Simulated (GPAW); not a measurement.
# YSb (Fm-3m) in GPAW: notebook

One crystal, YSb, is run at these levels: LDA, PBEsol; tasks: relaxation of cell and atoms.

Everything below comes from runs of GPAW 26.7.0. Logs are shortened: lines on timing, memory, paths and dates and some standing lists are left out, and cuts for length are marked. The log counts tension as positive stress, the text compression.

### Step 1. The crystal as given

It takes space group Fm-3m (No. 225, cubic). The conventional cell has a = 6.190 Å, b = 6.190 Å, c = 6.190 Å, α = 90.00°, β = 90.00°, γ = 90.00°. Sb (site symmetry m-3m) is surrounded by 6 Y at 3.10 Å. Around Y (site symmetry m-3m) lie 6 Sb at 3.10 Å.

### Step 2. Relaxation of cell and atoms, LDA, target pressure -1 GPa, at which the enthalpy is minimised

run.py reads:

```python
from ase import Atoms
from ase.filters import FrechetCellFilter
from ase.io import write
from ase.optimize import LBFGS
from ase.units import GPa
from gpaw import GPAW, PW

atoms = Atoms(['Sb', 'Y'],
              cell=[[0.0, 3.095, 3.095],
                    [3.095, 0.0, 3.095],
                    [3.095, 3.095, 0.0]],
              scaled_positions=[[0.0, 0.0, 0.0],
                                [0.5, 0.5, 0.5]],
              pbc=True)

calc = GPAW(mode=PW(600),
            xc='LDA',
            kpts={'size': (8, 8, 8), 'gamma': True},
            occupations={'name': 'fermi-dirac', 'width': 0.05},
            nbands=24,
            convergence={'density': 1e-05, 'forces': 0.0001},
            maxiter=150,
            txt='gpaw.txt')
atoms.calc = calc
opt = LBFGS(FrechetCellFilter(atoms, scalar_pressure=-1 * GPa), trajectory='relax.traj', logfile='-')
done = opt.run(fmax=0.01, steps=60)
calc.write('gs.gpw')
write('result.traj', atoms)
print('Converged:', done)
print('Cell:', atoms.cell.cellpar().round(4))
print('Volume:', round(atoms.get_volume(), 4))
print(atoms.get_scaled_positions().round(5))
```

Potentials or basis: the program's PAW data sets (release 1.2.1) made for this functional, pw.

The run is started by

```sh
$ OMP_NUM_THREADS=1 python run.py
```

gpaw.txt:

```text
__  _  _
 | _ |_)|_||  |
 |__||  | ||/\| - 26.7.0

Input parameters:
  mode=PW(ecut=600.0),
  convergence={'density': 1e-05, 'forces': 0.0001},
  kpts=MonkhorstPack(size=(8, 8, 8), gamma=True),
  maxiter=150,
  nbands=24,
  occupations=Occupations(name='fermi-dirac', width=0.05),
  xc=XC(name='LDA')

Diagonalizing LCAO Hamiltonian
Converting LCAO to pw mode

                Y

       Sb

Atoms  # Å, Bohr magnetons
|   | symbol |        x |        y |        z |    initial magnetic moments |
|---|--------|----------|----------|----------|-----------------------------|
| 0 |     Sb | 0.000000 | 0.000000 | 0.000000 | ( 0.0000,  0.0000,  0.0000) |
| 1 |      Y | 3.095000 | 3.095000 | 3.095000 | ( 0.0000,  0.0000,  0.0000) |

Unit cell  # Å
| periodic |        x |        y |        z |  lengths |    angles |
|----------|----------|----------|----------|----------|-----------|
|      yes | 0.000000 | 3.095000 | 3.095000 | 4.376991 | 60.000000 |
|      yes | 3.095000 | 0.000000 | 3.095000 | 4.376991 | 60.000000 |
|      yes | 3.095000 | 3.095000 | 0.000000 | 4.376991 | 60.000000 |

Number of symmetries: 48
Symmetry operations  # r_c * U_cc + t_c -> r_c
|    | kind |            matrix            |
|----|------|------------------------------|
|  0 |  σ   |  1, 0, 0,  1, 0,-1,  1,-1, 0 |
|  1 |  C2  |  1, 0, 0,  1,-1, 0,  1, 0,-1 |
|  2 |  E   |  1, 0, 0,  0, 1, 0,  0, 0, 1 |
|  3 |  σ   |  1, 0, 0,  0, 0, 1,  0, 1, 0 |
|  4 |  C4  |  1, 0,-1,  1, 0, 0,  1,-1, 0 |
|  5 |  S6  |  1, 0,-1,  1,-1, 0,  1, 0, 0 |
|  6 |  σ   |  1, 0,-1,  0, 1,-1,  0, 0,-1 |
|  7 |  C3  |  1, 0,-1,  0, 0,-1,  0, 1,-1 |
|  8 |  S6  |  1,-1, 0,  1, 0, 0,  1, 0,-1 |
[... 233 lines left out ...]
Stress tensor  # eV/Ang^3
|        x |        y |        z |
|----------|----------|----------|
| 0.025659 | 0.000000 | 0.000000 |
| 0.000000 | 0.025659 | 0.000000 |
| 0.000000 | 0.000000 | 0.025659 |

Forces  # eV/Ang
|        x |       y |       z |
|----------|---------|---------|
|  0.00000 | 0.00000 | 0.00000 |  # Sb   0
| -0.00000 | 0.00000 | 0.00000 |  # Y    1

Interpolating wave functions to new cell

                Y

       Sb

Atoms  # Å, Bohr magnetons
|   | symbol |        x |        y |        z |    initial magnetic moments |
|---|--------|----------|----------|----------|-----------------------------|
| 0 |     Sb | 0.000000 | 0.000000 | 0.000000 | ( 0.0000,  0.0000,  0.0000) |
| 1 |      Y | 3.082299 | 3.082299 | 3.082299 | ( 0.0000,  0.0000,  0.0000) |

Unit cell  # Å
| periodic |        x |        y |        z |  lengths |    angles |
|----------|----------|----------|----------|----------|-----------|
|      yes | 0.000000 | 3.082299 | 3.082299 | 4.359030 | 60.000000 |
|      yes | 3.082299 | 0.000000 | 3.082299 | 4.359030 | 60.000000 |
|      yes | 3.082299 | 3.082299 | 0.000000 | 4.359030 | 60.000000 |

Number of symmetries: 48
Symmetry operations  # r_c * U_cc + t_c -> r_c
|    | kind |            matrix            |
|----|------|------------------------------|
|  0 |  σ   |  1, 0, 0,  1, 0,-1,  1,-1, 0 |
|  1 |  C2  |  1, 0, 0,  1,-1, 0,  1, 0,-1 |
|  2 |  E   |  1, 0, 0,  0, 1, 0,  0, 0, 1 |
|  3 |  σ   |  1, 0, 0,  0, 0, 1,  0, 1, 0 |
|  4 |  C4  |  1, 0,-1,  1, 0, 0,  1,-1, 0 |
|  5 |  S6  |  1, 0,-1,  1,-1, 0,  1, 0, 0 |
|  6 |  σ   |  1, 0,-1,  0, 1,-1,  0, 0,-1 |
|  7 |  C3  |  1, 0,-1,  0, 0,-1,  0, 1,-1 |
|  8 |  S6  |  1,-1, 0,  1, 0, 0,  1, 0,-1 |
[... 249 lines left out ...]
       Sb

Atoms  # Å, Bohr magnetons
|   | symbol |        x |         y |         z |    initial magnetic moments |
|---|--------|----------|-----------|-----------|-----------------------------|
| 0 |     Sb | 0.000000 | -0.000000 | -0.000000 | ( 0.0000,  0.0000,  0.0000) |
| 1 |      Y | 3.039206 |  3.039206 |  3.039206 | ( 0.0000,  0.0000,  0.0000) |

Unit cell  # Å
| periodic |         x |         y |         z |  lengths |    angles |
|----------|-----------|-----------|-----------|----------|-----------|
|      yes | -0.000000 |  3.039206 |  3.039206 | 4.298086 | 60.000000 |
|      yes |  3.039206 | -0.000000 |  3.039206 | 4.298086 | 60.000000 |
|      yes |  3.039206 |  3.039206 | -0.000000 | 4.298086 | 60.000000 |

Number of symmetries: 48
Symmetry operations  # r_c * U_cc + t_c -> r_c
|    | kind |            matrix            |
|----|------|------------------------------|
|  0 |  σ   |  1, 0, 0,  1, 0,-1,  1,-1, 0 |
|  1 |  C2  |  1, 0, 0,  1,-1, 0,  1, 0,-1 |
|  2 |  E   |  1, 0, 0,  0, 1, 0,  0, 0, 1 |
|  3 |  σ   |  1, 0, 0,  0, 0, 1,  0, 1, 0 |
|  4 |  C4  |  1, 0,-1,  1, 0, 0,  1,-1, 0 |
|  5 |  S6  |  1, 0,-1,  1,-1, 0,  1, 0, 0 |
|  6 |  σ   |  1, 0,-1,  0, 1,-1,  0, 0,-1 |
|  7 |  C3  |  1, 0,-1,  0, 0,-1,  0, 1,-1 |
|  8 |  S6  |  1,-1, 0,  1, 0, 0,  1, 0,-1 |
[... 232 lines left out ...]
Stress tensor  # eV/Ang^3
|        x |        y |        z |
|----------|----------|----------|
| 0.005297 | 0.000000 | 0.000000 |
| 0.000000 | 0.005297 | 0.000000 |
| 0.000000 | 0.000000 | 0.005297 |

Forces  # eV/Ang
|       x |       y |        z |
|---------|---------|----------|
| 0.00000 | 0.00000 |  0.00000 |  # Sb   0
| 0.00000 | 0.00000 | -0.00000 |  # Y    1

Interpolating wave functions to new cell

                Y

       Sb

Atoms  # Å, Bohr magnetons
|   | symbol |        x |         y |         z |    initial magnetic moments |
|---|--------|----------|-----------|-----------|-----------------------------|
| 0 |     Sb | 0.000000 | -0.000000 | -0.000000 | ( 0.0000,  0.0000,  0.0000) |
| 1 |      Y | 3.041610 |  3.041610 |  3.041610 | ( 0.0000,  0.0000,  0.0000) |

Unit cell  # Å
| periodic |         x |         y |         z |  lengths |    angles |
|----------|-----------|-----------|-----------|----------|-----------|
|      yes | -0.000000 |  3.041610 |  3.041610 | 4.301486 | 60.000000 |
|      yes |  3.041610 | -0.000000 |  3.041610 | 4.301486 | 60.000000 |
|      yes |  3.041610 |  3.041610 | -0.000000 | 4.301486 | 60.000000 |

Number of symmetries: 48
Symmetry operations  # r_c * U_cc + t_c -> r_c
|    | kind |            matrix            |
|----|------|------------------------------|
|  0 |  σ   |  1, 0, 0,  1, 0,-1,  1,-1, 0 |
|  1 |  C2  |  1, 0, 0,  1,-1, 0,  1, 0,-1 |
|  2 |  E   |  1, 0, 0,  0, 1, 0,  0, 0, 1 |
|  3 |  σ   |  1, 0, 0,  0, 0, 1,  0, 1, 0 |
|  4 |  C4  |  1, 0,-1,  1, 0, 0,  1,-1, 0 |
|  5 |  S6  |  1, 0,-1,  1,-1, 0,  1, 0, 0 |
|  6 |  σ   |  1, 0,-1,  0, 1,-1,  0, 0,-1 |
|  7 |  C3  |  1, 0,-1,  0, 0,-1,  0, 1,-1 |
|  8 |  S6  |  1,-1, 0,  1, 0, 0,  1, 0,-1 |
[... 227 lines left out ...]
No gap
No difference between direct/indirect transitions

Stress tensor  # eV/Ang^3
|         x |         y |        z |
|-----------|-----------|----------|
|  0.006280 | -0.000000 | 0.000000 |
| -0.000000 |  0.006280 | 0.000000 |
|  0.000000 |  0.000000 | 0.006280 |

Forces  # eV/Ang
|       x |        y |        z |
|---------|----------|----------|
| 0.00000 | -0.00000 | -0.00000 |  # Sb   0
| 0.00000 | -0.00000 |  0.00000 |  # Y    1

# Writing to gs.gpw (mode='')
```

stdout:

```text
Step          Energy          fmax
LBFGS:    0      -13.179005        0.575681
LBFGS:    1      -13.191411        0.445556
LBFGS:    2      -13.208719        0.026517
LBFGS:    3      -13.208810        0.001073
Converged: True
Cell: [ 4.3015  4.3015  4.3015 60.     60.     60.    ]
Volume: 56.2783
[[0.  0.  0. ]
 [0.5 0.5 0.5]]
```

Wall time 76 s (1 thread of Arm Neoverse V1, shared host); peak memory 0.25 GiB.

What came out:

```
Free energy                                            : -12.8575 eV
Relaxed volume                                         : 28.14 Å³/atom
Relaxed cell                                           : a = 4.301 Å, b = 4.301 Å, c = 4.301 Å, α = 60.00°, β = 60.00°, γ = 60.00°
Space group after relaxing (to 0.05 Å)                 : Fm-3m (No. 225)
Energy change on relaxing (the enthalpy is what falls) : -24.2 meV/atom
Ionic steps                                            : 4
Pressure after relaxing                                : -1.0 GPa
Band gap on the k mesh                                 : none (metal or under the smearing width)
```

Step by step:
```
step  energy change (eV)  largest force (eV/Å)  pressure (GPa)  volume (Å³)
   1              0.0000                0.0000           -4.11        59.29
   2             -0.0169                0.0000           -3.44        58.57
   3             -0.0492                0.0000           -0.85        56.14
   4             -0.0485                0.0000           -1.01        56.28
```

Final structure:
```xyz
2
Lattice="0.0000 3.0416 3.0416 3.0416 0.0000 3.0416 3.0416 3.0416 0.0000" Properties=species:S:1:pos:R:3 pbc="T T T"
Sb    0.0000    0.0000    0.0000
Y     3.0416    3.0416    3.0416
```

Caveat: the real-space grid changes only in steps as the cell moves. Zero-point motion and thermal expansion aren't in these numbers.

### Step 3. Relaxation of cell and atoms, PBEsol

run.py reads:

```python
from ase.filters import FrechetCellFilter
from ase.io import read, write
from ase.optimize import BFGS
from gpaw import GPAW, PW, setup_paths

setup_paths.insert(0, '.')

atoms = read('YSb.xyz')

calc = GPAW(mode=PW(600),
            xc='PBEsol',
            kpts={'size': (8, 8, 8), 'gamma': True},
            occupations={'name': 'fermi-dirac', 'width': 0.05},
            nbands=24,
            convergence={'density': 1e-05, 'forces': 0.0001},
            maxiter=150,
            txt='gpaw.txt')
atoms.calc = calc
opt = BFGS(FrechetCellFilter(atoms), trajectory='relax.traj', logfile='-')
done = opt.run(fmax=0.01, steps=60)
calc.write('gs.gpw')
write('result.traj', atoms)
print('Converged:', done)
print('Cell:', atoms.cell.cellpar().round(4))
print('Volume:', round(atoms.get_volume(), 4))
print(atoms.get_scaled_positions().round(5))
```

YSb.xyz reads:

```xyz
2
Lattice="0.0000000000 3.0950000000 3.0950000000 3.0950000000 0.0000000000 3.0950000000 3.0950000000 3.0950000000 0.0000000000" Properties=species:S:1:pos:R:3 pbc="T T T"
Sb     0.0000000000      0.0000000000      0.0000000000
Y      3.0950000000      3.0950000000      3.0950000000
```

Potentials or basis: PAW data sets generated in the run's folder for this functional, pw.

The run is started by

```sh
$ gpaw-setup -f PBEsol Sb Y
$ OMP_NUM_THREADS=1 python run.py
```

It took 84 s on 1 thread of Arm Neoverse V1, shared host; peak memory 0.28 GiB.

The run converged. Its results:

| Item | Value |
| --- | --- |
| Free energy | -12.3475 eV |
| Relaxed volume | 28.53 Å³/atom |
| Relaxed cell | a = 4.321 Å, b = 4.321 Å, c = 4.321 Å, α = 60.00°, β = 60.00°, γ = 60.00° |
| Space group after relaxing (to 0.05 Å) | Fm-3m (No. 225) |
| Energy gained by relaxing | 8.1 meV/atom |
| Ionic steps | 4 |
| Pressure after relaxing | 0.0 GPa |
| Band gap on the k mesh | none (metal or under the smearing width) |

The path:
```tsv
step	energy change (eV)	largest force (eV/Å)	pressure (GPa)	volume (Å³)
1	0.0000	0.0000	-2.35	59.29
2	-0.0070	0.0000	-1.81	58.75
3	-0.0163	0.0000	0.08	56.99
4	-0.0163	0.0000	0.00	57.06
```

Final structure:
```
CELL_PARAMETERS angstrom
0.00000 3.05563 3.05563
3.05563 0.00000 3.05563
3.05563 3.05563 0.00000
ATOMIC_POSITIONS crystal
Sb 0.00000 0.00000 0.00000
Y 0.50000 0.50000 0.50000
```

Levels at points of the mesh, in eV from the Fermi level:
```tsv
k point	band 9	band 10	band 11	band 12	band 13	band 14	band 15	band 16	band 17	band 18
(0.00, 0.00, 0.00)	-22.66	-9.98	0.81	0.81	0.81	1.09	1.09	1.09	1.76	1.76
(0.50, 0.50, 0.00)	-22.70	-8.77	-2.94	-0.71	-0.71	-0.52	2.64	3.06	3.69	3.69
(0.50, 0.50, 0.50)	-22.65	-8.42	-4.31	-1.83	-1.83	2.99	2.99	3.26	3.41	6.23
```

Caveat: the real-space grid changes only in steps as the cell moves.
